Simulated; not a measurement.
# MoP (P-6m2): settings compared

The runs below take MoP through single point, with PBE, PBEsol.

Program: an electronic-structure code. These are calculated values, not measurements. Logs are shortened: lines on timing, memory, paths and dates and some standing lists are left out, and cuts for length are marked.

## (1) The crystal as given

It takes space group P-6m2 (No. 187, hexagonal). The conventional cell has a = 3.223 Å, b = 3.223 Å, c = 3.191 Å, α = 90.00°, β = 90.00°, γ = 120.00°. Mo (site symmetry -6m2) has 6 P at 2.45 Å as nearest neighbours. P (site symmetry -6m2) is surrounded by 6 Mo at 2.45 Å.

## (2) Single point, PBE (strained by -2 %)

input.yaml

```yaml
crystal:
  lattice:
    - [3.223, -0.03223, 0.0]
    - [-1.6394119988, 2.8073148764, 0.0]
    - [0.0, 0.0, 3.191]
  atoms:
    - { symbol: Mo, position: [0.0, 0.0, 0.0] }
    - { symbol: P, position: [0.3333333333, 0.6666666667, 0.5] }
hamiltonian:
  xc: pbe
  pseudopotentials: { kind: paw }
kpoints:
  mp_grid: { grid: [10, 10, 8] }
scf:
  occupations: { method: fermi_dirac, width: 0.05 }
output:
  forces: true
  stress: true
  eigenvalues: true
```

Potentials or basis: built-in PAW.

Launch:

```console
dft run input.yaml --threads 2 --pin off --max-ram 5632MiB --backend cpu --events-out ev --progress --plain --runs-dir out
```

The program printed:

```text
Warning: RAYON_NUM_THREADS=2 ignored (pool sized by the plan → 2); use --threads N
Engine: dft, aarch64-unknown-linux-gnu
Pseudopotentials: kind: paw
Pseudopotential: Mo, paw, valence charge 14, recommended cutoff 420 eV (normal), Mo.paw
Pseudopotential: P, paw, valence charge 5, recommended cutoff 420 eV (normal), P.paw
Functional definition: PBE
  parameter kappa = 0.804
  parameter beta = 0.06672455060314922
  exchange = pbe_x(kappa = kappa, mu = beta*pi^2/3)
  correlation = pbe_c(beta = beta)
Crystal: 2 atoms, lattice volume = 28.703 Å³
Basis set: ecut = 420 eV, 567 PW (Γ), exchange–correlation on 48×48×48 points (8 copies of the dense FFT grid, shifted against one another)
Bands: 14, of which v1, the nominal top of the filled ones, is band 10 counted from 1 (9 counted from 0)
Symmetry: 2 space group operations
Space group: Pm (ITA 6), of the structure as read, at distance tolerance 3.1e-5 Å
k-points: 260 of 800 (time reversal used)
Non-local potential: Mo, projectors of the file, l = 0: 3, l = 1: 2, l = 2: 2, l = 3: 1
Non-local potential: P, projectors of the file, l = 0: 2, l = 1: 2, l = 2: 2
PAW form: soft (Blöchl's): semilocal exchange-correlation on the pseudo side does not see the compensation charge
PAW one-centre angular grid: Mo, 590 points (default); XC on 64 Gauss nodes
PAW one-centre angular grid: P, 110 points (default); XC on 64 Gauss nodes
Initial density: superposition of atomic densities (neutral atoms: chi_scale 0, normalization atom), corrected by the library's trained network
Initial wavefunctions: pseudopotential atomic-orbital guess
Functional: x = pbe(κ = 0.804, μ = 0.2195149727645171), c = pbe(β = 0.06672455060314922)
SCF iter   1: F=—  HF=-5713.067156 eV  |F-HF|=—  |Δ(HF+E_count)|=         —  Δρ=6.52e-3  dr2=4.37e-3  ethr=1.77e-3  ⟨swp⟩=5.5  Hψ=21537  notcnv=0
preconditioner: auto → none  [metal: Δε(μ)=0.019 eV  Ē_g=8.828 eV  σ=0.050 eV  W_gap=0.10  n_scr=8 (ndim 8)  ℏωp=23.0 eV  f_vac=0.000  D(μ)=0.49/eV (n_scr^D=0)  sad-step TF]
SCF iter   2: F=—  HF=-5713.068471 eV  |F-HF|=—  |Δ(HF+E_count)|=   1.31e-3  Δρ=3.87e-3  dr2=1.84e-3  ethr=2.30e-5  ⟨swp⟩=1.1  Hψ=5748  notcnv=0
SCF iter   3: F=—  HF=-5713.069202 eV  |F-HF|=—  |Δ(HF+E_count)|=   7.31e-4  Δρ=2.81e-4  dr2=1.38e-5  ethr=9.66e-6  ⟨swp⟩=2.1  Hψ=4958  notcnv=0
SCF iter   4: F=—  HF=-5713.069202 eV  |F-HF|=—  |Δ(HF+E_count)|=   2.96e-7  Δρ=6.00e-5  dr2=5.18e-7  ethr=7.24e-8  ⟨swp⟩=2.0  Hψ=5832  notcnv=0
iter 5 did not close the SCF: its close was put off for the readings that it lacked (scf_convergence_deferred on its scf_iter line)
SCF iter   5: F=-5713.069203 eV  HF=-5713.069203 eV  |F-HF|=2.39e-9  |Δ(HF+E_count)|=   2.71e-7  Δρ=1.21e-5  dr2=2.87e-8  ethr=2.72e-9  ⟨swp⟩=2.8  Hψ=5871  notcnv=0
SCF iter   6: F=-5713.069203 eV  HF=-5713.069203 eV  |F-HF|=5.06e-10  |Δ(HF+E_count)|=   5.13e-9  Δρ=2.46e-6  dr2=1.30e-9  ethr=1.51e-10  ⟨swp⟩=2.5  Hψ=13048  notcnv=0
SCF 1 converged in 6 iterations: F = -5713.069203 eV  dr2 = 1.30e-9
SCF converged after 6 iterations
Free energy (F): -5713.069203 eV
Harris-Foulkes:  -5713.069203 eV  (|F-HF|=5.06e-10)
Internal energy: -5713.064903 eV  (E = F + TS)
E sigma→0 (E₀):  -5713.067053 eV
Entropy (-TS):   -0.004300 eV (-2.150 meV/atom)
Fermi energy:    17.253941 eV
--- Per-component energies (eV) ---
  E_band       = -62.536349
  E_kinetic    = 517.469921
  E_local      = -1025.573650  (includes V_loc(G=0)·N_el)
  E_nonlocal   = 176.323813
  E_hartree    = 357.115757
  E_xc         = -247.552307
  E_vxc        = -293.282849  (∫ρ·V_xc dr)
  E_paw        = -3770.838133  (= ΣΔE_a)
  E_vpaw       = -151.705662  (= ΣTr[D̂ρ^β])
  E_aug_tail   = 0.000052  (compensation charges beyond the density's cutoff)
  E_ewald      = -1720.010357
  E_smearing   = -0.004300  (= −TS)
  E_closure    = 0.000000  (closes the sum)
  Σ components = -5713.069203   (vs F -5713.069203, Δ=0.00e0)
--- Forces (eV/Å), atoms counted from 1 ---
  atom   1  Mo     0.14810719     0.00332145     0.00000000
  atom   2  P     -0.14808014    -0.00330625     0.00000000
  max |Σ_I F_I| component: 2.70e-5 eV/Å
--- Stress (GPa, compression-positive) ---
        2.833988       2.805662       0.000000
        2.805662       2.885095       0.000000
        0.000000       0.000000       2.177105
  P = ⅓ Tr σ = 2.6321 GPa (26.321 kbar)
--- Band table (eV; the first three rows and the last of 260) ---
  k-point 0: bands = ["-43.9287", "-18.0850", "-17.8777", "-17.8590", "3.3345", "13.0840", "13.8471", "14.0876", "16.5424", "17.5224", "17.5617", "21.2892", "21.4872", "22.8233"]
  k-point 1: bands = ["-43.9258", "-18.1289", "-17.8739", "-17.8552", "3.5861", "12.7522", "13.9666", "14.1999", "16.4785", "16.9341", "17.0043", "21.6897", "21.8533", "23.0283"]
  k-point 2: bands = ["-43.9187", "-18.2335", "-17.8647", "-17.8461", "4.2833", "11.6268", "14.2701", "14.4720", "15.9945", "16.1131", "16.9513", "21.4351", "21.6206", "23.5675"]
  k-point 259: bands = ["-43.8791", "-18.3049", "-18.1604", "-17.9044", "6.1241", "11.1353", "11.9759", "12.9541", "16.1308", "18.6614", "19.0926", "20.8609", "22.2391", "23.4448"]
```

Wall time 4.2 s (2 threads of Arm Neoverse V2, shared host); peak memory 0.4 GiB.

What came out:

```
Free energy            : -5713.0692 eV
Pressure               : 2.6 GPa
Largest force          : 0.148 eV/Å
Band gap on the k mesh : none (metal or under the smearing width)
```

Forces in eV/Å, atoms in the order of the input:
```
Mo   0.148  0.003  0.000
P   -0.148 -0.003  0.000
```

Stress tensor (GPa, compression positive):
```
2.83 2.81 0.00
2.81 2.89 0.00
0.00 0.00 2.18
```

## (3) Single point, PBEsol

Changes to input.yaml since step 2:

```diff
@@ -2,4 +2,4 @@
   lattice:
-    - [3.223, -0.03223, 0.0]
-    - [-1.6394119988, 2.8073148764, 0.0]
+    - [3.223, 0.0, 0.0]
+    - [-1.6115, 2.7911998764, 0.0]
     - [0.0, 0.0, 3.191]
@@ -9,3 +9,3 @@
 hamiltonian:
-  xc: pbe
+  xc: pbesol
   pseudopotentials: { kind: paw }
```

Potentials or basis: built-in PAW.

Launch:

```console
dft run input.yaml --threads 2 --pin off --max-ram 5632MiB --backend cpu --events-out ev --progress --plain --runs-dir out
```

The program printed:

```text
Warning: RAYON_NUM_THREADS=2 ignored (pool sized by the plan → 2); use --threads N
[... 4 set-up lines as earlier in the session ...]
Functional definition: PBEsol
  exchange = pbesol_x
  correlation = pbesol_c
Crystal: 2 atoms, lattice volume = 28.706 Å³
Basis set: ecut = 420 eV, 551 PW (Γ), exchange–correlation on 48×48×48 points (8 copies of the dense FFT grid, shifted against one another)
Bands: 14, of which v1, the nominal top of the filled ones, is band 10 counted from 1 (9 counted from 0)
Symmetry: 12 space group operations
Space group: P-6m2 (ITA 187), of the structure as read, at distance tolerance 3.1e-5 Å
k-points: 70 of 800 (time reversal used)
[... 3 set-up lines as earlier in the session ...]
PAW frozen core: Mo, regenerated for the run's functional, and the local potential with it (the file was generated under x = pbe(κ = 0.804, μ = 0.2195149727645171), c = pbe(β = 0.06672455060314922))
PAW frozen core: P, regenerated for the run's functional, and the local potential with it (the file was generated under x = pbe(κ = 0.804, μ = 0.2195149727645171), c = pbe(β = 0.06672455060314922))
[... 3 set-up lines as earlier in the session ...]
[... 10 lines left out ...]
SCF 1 converged in 6 iterations: F = -5639.042053 eV  dr2 = 2.75e-10
SCF converged after 6 iterations
Free energy (F): -5639.042053 eV
Harris-Foulkes:  -5639.042053 eV  (|F-HF|=9.19e-11)
Internal energy: -5639.037875 eV  (E = F + TS)
E sigma→0 (E₀):  -5639.039964 eV
Entropy (-TS):   -0.004179 eV (-2.089 meV/atom)
Fermi energy:    17.138391 eV
--- Per-component energies (eV) ---
  E_band       = -64.132974
  E_kinetic    = 517.081791
  E_local      = -1027.173871  (includes V_loc(G=0)·N_el)
  E_nonlocal   = 178.355442
  E_hartree    = 356.586449
  E_xc         = -245.968954
  E_vxc        = -292.552015  (∫ρ·V_xc dr)
  E_paw        = -3698.174402  (= ΣΔE_a)
  E_vpaw       = -153.016910  (= ΣTr[D̂ρ^β])
  E_aug_tail   = 0.000048  (compensation charges beyond the density's cutoff)
  E_ewald      = -1719.999773
  E_core_change = 0.255395  (= ΣΔE_core)
  E_smearing   = -0.004179  (= −TS)
  E_closure    = 0.000000  (closes the sum)
  Σ components = -5639.042053   (vs F -5639.042053, Δ=0.00e0)
--- Forces (eV/Å), atoms counted from 1 ---
  atom   1  Mo     0.00000000    -0.00000000     0.00000000
  atom   2  P      0.00000000    -0.00000000     0.00000000
  max |Σ_I F_I| component: 1.48e-16 eV/Å
--- Stress (GPa, compression-positive) ---
       -3.414550      -0.000000       0.000000
        0.000000      -3.414550       0.000000
        0.000000       0.000000      -4.634525
  P = ⅓ Tr σ = -3.8212 GPa (-38.212 kbar)
--- Band table (eV; the first three rows and the last of 70) ---
  k-point 0: bands = ["-43.9498", "-18.1347", "-17.9143", "-17.9143", "3.2308", "12.9339", "13.8508", "13.8508", "16.4561", "17.4294", "17.4294", "21.2919", "21.2919", "22.6508"]
  k-point 1: bands = ["-43.9468", "-18.1791", "-17.9105", "-17.9105", "3.4837", "12.6098", "13.9680", "13.9680", "16.3821", "16.8524", "16.8524", "21.6789", "21.6789", "22.8601"]
  k-point 2: bands = ["-43.9397", "-18.2849", "-17.9012", "-17.9012", "4.1850", "11.4955", "14.2593", "14.2593", "15.9369", "15.9369", "16.8259", "21.4313", "21.4313", "23.4048"]
  k-point 69: bands = ["-43.8946", "-18.3462", "-18.1443", "-18.0768", "6.3244", "10.3667", "11.4184", "13.8752", "15.7328", "18.7481", "20.4282", "20.6964", "21.5903", "22.7278"]
```

Wall time 1.3 s (2 threads of Arm Neoverse V2, shared host); peak memory 0.31 GiB.

What came out:

```yaml
Free_energy: -5639.0421 eV
Pressure: -3.8 GPa
Band_gap_on_the_k_mesh: none (metal or under the smearing width)
```

Levels at points of the mesh, in eV from the Fermi level:
```tsv
k point	band 8	band 9	band 10	band 11	band 12	band 13
(0.00, 0.00, 0.00)	-3.29	-0.68	0.29	0.29	4.15	4.15
(0.00, 0.00, -0.50)	-2.70	-1.67	-1.67	1.33	2.96	2.96
(0.00, -0.50, 0.00)	-3.75	-1.24	-0.41	1.73	2.38	4.66
(0.00, -0.50, -0.50)	-4.41	-1.05	1.45	1.85	3.56	5.04
```

Caveat: the PAW data sets come from PBE, with cores solved anew for the run's functional, which leaves a small shift of forces and pressure.
